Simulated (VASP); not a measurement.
# Pd (P6_3/mmc) in VASP: notebook

The runs below take Pd through single point, with PBE.

Program: VASP 6.6.1. These are calculated values, not measurements. Logs are shortened: lines on timing, memory, paths and dates and some standing lists are left out, and cuts for length are marked.

## Step 1: The crystal as given

The structure is hexagonal, space group P6_3/mmc (No. 194). Conventional cell: a = 2.784 Å, b = 2.784 Å, c = 4.629 Å, α = 90.00°, β = 90.00°, γ = 120.00°. Around Pd (site symmetry -6m2) lie 12 Pd at 2.78 to 2.82 Å.

This isn't the form of Pd at room conditions, which is fcc.

## Step 2: Single point, PBE

INCAR

```
SYSTEM = Pd
PREC = Normal ; ENCUT = 400
EDIFF = 1E-4 ; ISMEAR = -1
SIGMA = 0.2 ; LREAL = Auto
LASPH = .TRUE. ; NELM = 100
ALGO = Normal ; ISIF = 2
LWAVE = .FALSE. ; LCHARG = .FALSE.
GGA = PE ; ADDGRID = .FALSE.
```

KPOINTS

```
Automatic mesh
0
G
  8 8 4
  0 0 0
```

POSCAR

```
Pd
1.0
    2.7836650458      0.0000000000      0.0000000000
   -1.3918325229      2.4107246453      0.0000000000
    0.0000000000      0.0000000000      4.6288930000
Pd
2
Direct
    0.3690330000      0.6707680000      0.2457130000
    0.7034100000      0.3270270000      0.7475630000
```

Potentials or basis: VASP PAW PBE potentials, release 64 (Pd).

On the command line:

```
$ cat potpaw_PBE.64/Pd/POTCAR > POTCAR
$ mpirun -np 1 vasp_std > vasp.out
```

OUTCAR:

```text
SYSTEM = Pd
   PREC = Normal
   ENCUT = 400
   EDIFF = 1E-4
   ISMEAR = -1
   LREAL = Auto
   LASPH = .TRUE.
   NELM = 100
   ISIF = 2
   GGA = PE

 Found    132 irreducible k-points:

 Following reciprocal coordinates:
            Coordinates               Weight
  0.000000  0.000000  0.000000      1.000000
  0.125000  0.000000  0.000000      2.000000
  0.000000  0.125000  0.000000      2.000000
 -0.125000  0.125000  0.000000      2.000000
  0.250000  0.000000  0.000000      2.000000
  0.000000  0.250000  0.000000      2.000000
   k-points           NKPTS =    132   k-points in BZ     NKDIM =    132   number of bands    NBANDS=     14
   number of dos      NEDOS =    301   number of ions     NIONS =      2
   total plane-waves  NPLWV =   4704
   dimension x,y,z NGX =    14 NGY =   14 NGZ =   24
   dimension x,y,z NGXF=    28 NGYF=   28 NGZF=   48
   ions per type =               2
   NGX,Y,Z   is equivalent  to a cutoff of   8.36,  8.36,  8.62 a.u.
   NGXF,Y,Z  is equivalent  to a cutoff of  16.72, 16.72, 17.24 a.u.
 SYSTEM =  Pd
   PREC   = normal    normal or accurate (medium, high low for compatibility)
   ISTART =      0    job   : 0-new  1-cont  2-samecut
   ICHARG =      2    charge: 1-file 2-atom 10-const
   ISPIN  =      1    spin polarized calculation?
   LNONCOLLINEAR =      F non collinear calculations
   LSORBIT =      F    spin-orbit coupling
   LASPH  =      T    aspherical Exc in radial PAW
   ENCUT  =  400.0 eV  29.40 Ry    5.42 a.u.   4.54  4.54  7.55*2*pi/ulx,y,z
   NELM   =    100;   NELMIN=  2; NELMDL= -5     # of ELM steps
   EDIFF  = 0.1E-03   stopping-criterion for ELM
   LREAL  =      T    real-space projection
   EDIFFG = 0.1E-02   stopping-criterion for IOM
   NSW    =      0    number of steps for IOM
   IBRION =     -1    ionic relax: 0-MD 1-quasi-New 2-CG
   NFREE  =      0    steps in history (QN), initial steepest desc. (CG)
   ISIF   =      2    stress and relaxation
   ISYM   =      2    0-nonsym 1-usesym 2-fastsym
   POTIM  = 0.5000    time-step for ionic-motion
   TEBEG  =    0.0;   TEEND  =   0.0 temperature during run
   PSTRESS=    0.0 pullay stress
   NELECT =      20.0000    total number of electrons
   NUPDOWN=      -1.0000    fix difference up-down
   EMIN   =  10.00;   EMAX   =-10.00  energy-range for DOS
   EFERMI =   0.00;   METHOD = LEGACY
   ISMEAR =    -1;   SIGMA  =   0.20  broadening in eV -4-tet -1-fermi 0-gaus
   EFERMI_NEDOS =   21; number of points for ismear=-14 and -15
   IALGO  =     38    algorithm
   IMIX   =      4    mixing-type and parameters
     AMIX     =   0.40;   BMIX     =  1.00
     AMIX_MAG =   1.60;   BMIX_MAG =  1.00
  volume/ion in A,a.u.               =      15.53       104.81
  Fermi-wavevector in a.u.,A,eV,Ry     =   1.413636  2.671385 27.189429  1.998367
  Thomas-Fermi vector in A             =   2.535261
   LORBIT       =      0    0 simple, 1 ext, 2 COOP (PROOUT), +10 PAW based schemes
   GGA     = PE    functional components
   LHFCALC =     F    Hartree Fock is set to
   AEXX    =    0.0000 exact exchange contribution
   IVDW    =     0    specifies the selected vdW correction
   LEPSILON=     F    determine dielectric tensor
   LRPA    =     F    only Hartree local field effects (RPA)
 non-spin polarized calculation
  energy-cutoff  :      400.00
  volume of cell :       31.06
 maximum number of plane-waves:       580
   NGX =  9   NGY =  9   NGZ = 15

 number of electron      19.9999988 magnetization

 Free energy of the ion-electron system (eV)
  ---------------------------------------------------
  ext. energy  EPLUGINS =         0.00000000
  ---------------------------------------------------
  free energy    TOTEN  =       -10.60332143 eV

  energy without entropy =      -10.17413032  energy(sigma->0) =      -10.38872588

 E-fermi :   9.0410     XC(G=0): -12.8653

 val. band max:        9.0406348742   @ k =  -0.1250  -0.3750  -0.2500
 cond. band min:       9.0409556557   @ k =   0.3750   0.1250   0.2500
 fundamental gap:      0.0003207815
 Fermi energy:         9.0409531260

 k-point     1 :       0.0000    0.0000    0.0000
  band No.  band energies     occupation
      1       2.1882      2.00000
      2       4.0173      2.00000
      3       6.2167      2.00000
      4       6.4092      2.00000
      5       6.4301      2.00000
      6       6.7337      1.99998
      7       6.7603      1.99998
      8       7.3201      1.99963
      9       7.4214      1.99939
     10       8.6505      1.75138
     11       8.7450      1.62910
     12       9.9138      0.02513
     13      15.5856      0.00000
     14      26.0156      0.00000

 k-point     2 :       0.1250    0.0000    0.0000
  band No.  band energies     occupation
      1       2.6657      2.00000
      2       4.3374      2.00000
      3       5.9801      2.00000
      4       6.5332      1.99999
      5       6.7153      1.99998
      6       6.7349      1.99998
      7       6.9210      1.99995
      8       7.0355      1.99991
      9       7.1972      1.99980
     10       7.6202      1.99836
     11       8.7686      1.59206
     12      11.6936      0.00000
     13      15.6122      0.00000
     14      25.5011      0.00000

 k-point     3 :       0.0000    0.1250    0.0000
  band No.  band energies     occupation
      1       2.6663      2.00000
      2       4.3408      2.00000
      3       5.9713      2.00000
      4       6.5203      1.99999
      5       6.7376      1.99998
      6       6.7414      1.99998
      7       6.9139      1.99995
      8       7.0248      1.99992
      9       7.2220      1.99978
     10       7.6155      1.99840
     11       8.7427      1.63260
     12      11.7078      0.00000
     13      15.6119      0.00000
     14      25.4678      0.00000
[... 18 lines left out ...]
 k-point     5 :       0.2500    0.0000    0.0000
  band No.  band energies     occupation
      1       3.8065      2.00000
      2       4.6966      2.00000
      3       5.7306      2.00000
      4       5.9172      2.00000
      5       6.3677      2.00000
      6       6.8207      1.99997
      7       7.0869      1.99989
      8       7.4845      1.99917
      9       7.5658      1.99875
     10       7.7938      1.99609
     11       8.8759      1.39071
     12      14.2713      0.00000
     13      15.8143      0.00000
     14      21.4260      0.00000

 k-point     6 :       0.0000    0.2500    0.0000
  band No.  band energies     occupation
      1       3.8127      2.00000
      2       4.7079      2.00000
      3       5.7492      2.00000
      4       5.9016      2.00000
      5       6.3554      2.00000
      6       6.8400      1.99997
      7       7.0457      1.99991
      8       7.4988      1.99910
      9       7.5693      1.99873
     10       7.7869      1.99622
     11       8.8619      1.41988
     12      14.2974      0.00000
     13      15.8162      0.00000
     14      21.4145      0.00000

 [... further k-points ...]
[... 5 lines left out ...]
  --------------------------------------------------------------------------------------
  -------------------------------------------------------------------------------------
  Total       -0.0974762     -0.0157387     -0.4238899      0.0298206     -0.0025414      0.0009800
  in kB       -5.0276790     -0.8117803    -21.8636105      1.5381008     -0.1310829      0.0505485
  external PRESSURE =      -9.2343566 kB  Pullay stress =       0.0000000 kB

 VOLUME and BASIS-vectors are now :
 -----------------------------------------------------------------------------
  energy-cutoff  :      400.00
  volume of cell :       31.06
      direct lattice vectors                 reciprocal lattice vectors
     2.783665046  0.000000000  0.000000000     0.359238624  0.207406516  0.000000000
    -1.391832523  2.410724645  0.000000000     0.000000000  0.414813032  0.000000000
     0.000000000  0.000000000  4.628893000     0.000000000  0.000000000  0.216034374

 POSITION                                       TOTAL-FORCE (eV/Angst)
 -----------------------------------------------------------------------------------
      0.09367      1.61704      1.13738         0.020846     -0.029196      0.065286
      1.50289      0.78837      3.46039        -0.020846      0.029196     -0.065286
 -----------------------------------------------------------------------------------
    total drift:                               -0.000035      0.000000      0.000215

  FREE ENERGIE OF THE ION-ELECTRON SYSTEM (eV)
  ---------------------------------------------------
  free  energy   TOTEN  =       -10.6033214349 eV

  energy  without entropy=      -10.1741303237  energy(sigma->0) =      -10.38872588
```

OSZICAR:

```text
N       E                     dE             d eps       ncg     rms          rms(c)
DAV:   1     0.902463668388E+02    0.90246E+02   -0.91054E+03  3710   0.113E+03
DAV:   2    -0.985634858632E+01   -0.10010E+03   -0.95538E+02  3978   0.254E+02
DAV:   3    -0.111203652426E+02   -0.12640E+01   -0.12562E+01  4386   0.332E+01
DAV:   4    -0.111276949608E+02   -0.73297E-02   -0.73291E-02  4176   0.238E+00
DAV:   5    -0.111278089776E+02   -0.11402E-03   -0.11402E-03  4434   0.321E-01    0.971E+00
DAV:   6    -0.106256712528E+02    0.50214E+00   -0.14560E+00  3828   0.133E+01    0.481E+00
DAV:   7    -0.106087365587E+02    0.16935E-01   -0.98282E-03  4254   0.860E-01    0.245E+00
DAV:   8    -0.106033217124E+02    0.54148E-02   -0.15633E-03  3918   0.336E-01    0.770E-02
DAV:   9    -0.106033214349E+02    0.27741E-06   -0.26186E-05  2472   0.515E-02
   1 F= -.10603321E+02 E0= -.10388726E+02  d E =-.429191E+00
```

Wall time 11 s (1 thread of AMD EPYC 9R45 (Zen 5), shared host); peak memory 0.1 GiB.

The run converged, but some of its settings lie outside the range that counts as converged, so its numbers aren't taken as properties of the crystal.

What came out:

* Free energy: -10.6033 eV
* Pressure: -0.9 GPa
* Largest force: 0.074 eV/Å
* Band gap on the k mesh: none (metal or under the smearing width)

## Step 3: Single point, PBE

INCAR

```
SYSTEM = Pd
PREC = Accurate ; ENCUT = 600
EDIFF = 1E-6 ; ISMEAR = -1
SIGMA = 0.2 ; LREAL = .FALSE.
LASPH = .TRUE. ; NELM = 100
ALGO = Normal ; ISIF = 2
LWAVE = .FALSE. ; LCHARG = .FALSE.
GGA = PE ; ADDGRID = .FALSE.
```

KPOINTS

```
Automatic mesh
0
G
  6 6 4
  0 0 0
```

POSCAR

```
Pd
1.0
    2.7836650458      0.0000000000      0.0000000000
   -1.3918325229      2.4107246453      0.0000000000
    0.0000000000      0.0000000000      4.6288930000
Pd
2
Direct
    0.3333333333      0.6666666667      0.2500000000
    0.6666666667      0.3333333333      0.7500000000
```

Potentials or basis: VASP PAW PBE potentials, release 64 (Pd).

On the command line:

```
$ cat potpaw_PBE.64/Pd/POTCAR > POTCAR
$ mpirun -np 1 vasp_std > vasp.out
```

Wall time 6.4 s (1 thread of AMD EPYC 9R45 (Zen 5), shared host); peak memory 0.13 GiB.

The run converged, but some of its settings lie outside the range that counts as converged, so its numbers aren't taken as properties of the crystal.

What came out:

| Item | Value |
| --- | --- |
| Free energy | -10.6430 eV |
| Pressure | -1.1 GPa |
| Band gap on the k mesh | none (metal or under the smearing width) |

Caveat: the k mesh is coarse (spacing up to 0.43 Å⁻¹), so the values aren't converged.

## Step 4: Single point, PBE

INCAR is that of step 3.

KPOINTS is that of step 3.

POSCAR

```
Pd
1.0
    2.7836650458      0.0000000000      0.0000000000
   -1.3918325229      2.4107246453      0.0000000000
    0.0000000000      0.0000000000      4.6288930000
Pd
2
Direct
    0.3690330000      0.6707680000      0.2457130000
    0.7034100000      0.3270270000      0.7475630000
```

On the command line:

```
$ cat potpaw_PBE.64/Pd/POTCAR > POTCAR
$ mpirun -np 1 vasp_std > vasp.out
```

Run time: 18 s. Hardware: 1 thread of AMD EPYC 9R45 (Zen 5), shared host; peak memory 0.15 GiB.

These settings aren't checked as converged: the numbers below hold their error.

What came out:

```yaml
Free_energy: -10.6422 eV
Pressure: -1.1 GPa
Largest_force: 0.076 eV/Å
Band_gap_on_the_k_mesh: none (metal or under the smearing width)
```

Caveat: the k mesh is coarse (spacing up to 0.43 Å⁻¹), so the values aren't converged.

## Step 5: Single point, PBE

Edit INCAR of step 4 so:

```diff
@@ -1,3 +1,3 @@
 SYSTEM = Pd
-PREC = Accurate ; ENCUT = 600
+PREC = Accurate ; ENCUT = 200
 EDIFF = 1E-6 ; ISMEAR = -1
```

KPOINTS

```
Automatic mesh
0
G
  12 12 6
  0 0 0
```

POSCAR

```
Pd
1.0
    2.7836650458      0.0000000000      0.0000000000
   -1.3918325229      2.4107246453      0.0000000000
    0.0000000000      0.0000000000      4.6288930000
Pd
2
Direct
    0.3333333333      0.6666666667      0.2500000000
    0.6666666667      0.3333333333      0.7500000000
```

Potentials or basis: VASP PAW PBE potentials, release 64 (Pd).

On the command line:

```
$ cat potpaw_PBE.64/Pd/POTCAR > POTCAR
$ mpirun -np 1 vasp_std > vasp.out
```

OUTCAR:

```text
SYSTEM = Pd
   PREC = Accurate
   ENCUT = 200
   EDIFF = 1E-6
   ISMEAR = -1
   LREAL = .FALSE.
   LASPH = .TRUE.
   NELM = 100
   ISIF = 2
   GGA = PE

 Found     76 irreducible k-points:

 Following reciprocal coordinates:
            Coordinates               Weight
  0.000000  0.000000  0.000000      1.000000
  0.083333  0.000000  0.000000      6.000000
  0.166667  0.000000  0.000000      6.000000
  0.250000  0.000000  0.000000      6.000000
  0.333333  0.000000  0.000000      6.000000
  0.416667  0.000000  0.000000      6.000000
   k-points           NKPTS =     76   k-points in BZ     NKDIM =     76   number of bands    NBANDS=     14
   number of dos      NEDOS =    301   number of ions     NIONS =      2
   total plane-waves  NPLWV =   4704
   dimension x,y,z NGX =    14 NGY =   14 NGZ =   24
   dimension x,y,z NGXF=    28 NGYF=   28 NGZF=   48
   ions per type =               2
   NGX,Y,Z   is equivalent  to a cutoff of   8.36,  8.36,  8.62 a.u.
   NGXF,Y,Z  is equivalent  to a cutoff of  16.72, 16.72, 17.24 a.u.
 SYSTEM =  Pd
   PREC   = accura    normal or accurate (medium, high low for compatibility)
   ISTART =      0    job   : 0-new  1-cont  2-samecut
   ICHARG =      2    charge: 1-file 2-atom 10-const
   ISPIN  =      1    spin polarized calculation?
   LNONCOLLINEAR =      F non collinear calculations
   LSORBIT =      F    spin-orbit coupling
[... 63 lines left out ...]
      3       6.2466      2.00000
      4       6.3865      1.99999
      5       6.3865      1.99999
      6       6.6449      1.99998
      7       6.6449      1.99998
      8       7.2900      1.99947
      9       7.2900      1.99947
     10       8.6738      1.57860
     11       8.6738      1.57860
     12       9.9472      0.01278
     13      15.6122      0.00000
     14      26.1550      0.00000
[... 71 lines left out ...]
      1       4.2235      2.00000
      2       4.4923      2.00000
      3       4.6400      2.00000
      4       6.3477      2.00000
      5       6.6046      1.99998
      6       6.7484      1.99996
      7       6.9927      1.99988
      8       8.6577      1.60476
      9       8.8192      1.28834
     10       8.8388      1.24298
     11       9.9998      0.00984
     12      15.0347      0.00000
     13      17.7368      0.00000
     14      17.7748      0.00000

 [... further k-points ...]
[... 5 lines left out ...]
  --------------------------------------------------------------------------------------
  -------------------------------------------------------------------------------------
  Total      -11.1964969    -11.1964969    -11.4331556      0.0000000     -0.0000000      0.0000000
  in kB     -577.4987137   -577.4987137   -589.7052193      0.0000000     -0.0000000      0.0000000
  external PRESSURE =    -581.5675489 kB  Pullay stress =       0.0000000 kB

 VOLUME and BASIS-vectors are now :
 -----------------------------------------------------------------------------
  energy-cutoff  :      200.00
  volume of cell :       31.06
      direct lattice vectors                 reciprocal lattice vectors
     2.783665046  0.000000000  0.000000000     0.359238624  0.207406516  0.000000000
    -1.391832523  2.410724645  0.000000000     0.000000000  0.414813032  0.000000000
     0.000000000  0.000000000  4.628893000     0.000000000  0.000000000  0.216034374

 POSITION                                       TOTAL-FORCE (eV/Angst)
 -----------------------------------------------------------------------------------
     -0.00000      1.60715      1.15722        -0.000000      0.000000      0.000000
      1.39183      0.80357      3.47167         0.000000      0.000000      0.000000
 -----------------------------------------------------------------------------------
    total drift:                               -0.000000      0.000000     -0.000000

  FREE ENERGIE OF THE ION-ELECTRON SYSTEM (eV)
  ---------------------------------------------------
  free  energy   TOTEN  =       -10.3317304776 eV

  energy  without entropy=       -9.9266880847  energy(sigma->0) =      -10.12920928
```

OSZICAR:

```text
N       E                     dE             d eps       ncg     rms          rms(c)
DAV:   1     0.404913561687E+02    0.40491E+02   -0.61263E+03  2396   0.644E+02
DAV:   2    -0.106408813186E+02   -0.51132E+02   -0.48365E+02  2380   0.166E+02
DAV:   3    -0.111114032060E+02   -0.47052E+00   -0.46817E+00  2524   0.166E+01
DAV:   4    -0.111134602183E+02   -0.20570E-02   -0.20569E-02  2494   0.108E+00
DAV:   5    -0.111134804008E+02   -0.20182E-04   -0.20181E-04  2506   0.107E-01    0.111E+01
DAV:   6    -0.103493825642E+02    0.76410E+00   -0.21049E+00  2230   0.146E+01    0.332E+00
DAV:   7    -0.103353090270E+02    0.14074E-01   -0.20863E-02  2488   0.122E+00    0.160E+00
DAV:   8    -0.103318355474E+02    0.34735E-02   -0.24631E-03  2230   0.442E-01    0.172E-01
DAV:   9    -0.103317362349E+02    0.99313E-04   -0.29370E-05  2530   0.513E-02    0.280E-02
DAV:  10    -0.103317315233E+02    0.47116E-05   -0.68120E-07  1772   0.782E-03    0.434E-03
DAV:  11    -0.103317305018E+02    0.10215E-05   -0.98179E-08  1316   0.291E-03    0.345E-04
DAV:  12    -0.103317304776E+02    0.24135E-07   -0.12096E-08  1160   0.819E-04
   1 F= -.10331730E+02 E0= -.10129209E+02  d E =-.405042E+00
```

Wall time 5.5 s (1 thread of AMD EPYC 9R45 (Zen 5), shared host); peak memory 0.08 GiB.

The run converged, but a check on its numbers failed (symmetry, net force, bounds or a known fault of this set-up), so they aren't taken as properties of the crystal.

Caveat: the cutoff lies under the usual one of these potentials, so the numbers hold a large basis-set error; the pressure on the cell as given is tens of GPa.

## Step 6: For comparison

An earlier run on the cell as given: functional PBEsol; potentials or basis VASP PAW PBE potentials, release 64 (Pd); cutoff 520 eV; k mesh 11 × 11 × 6; occupations fermi-dirac, width 0.05 eV; no spin polarisation.

- Pressure: -10.6 GPa
- Band gap on the k mesh: none (metal or under the smearing width)
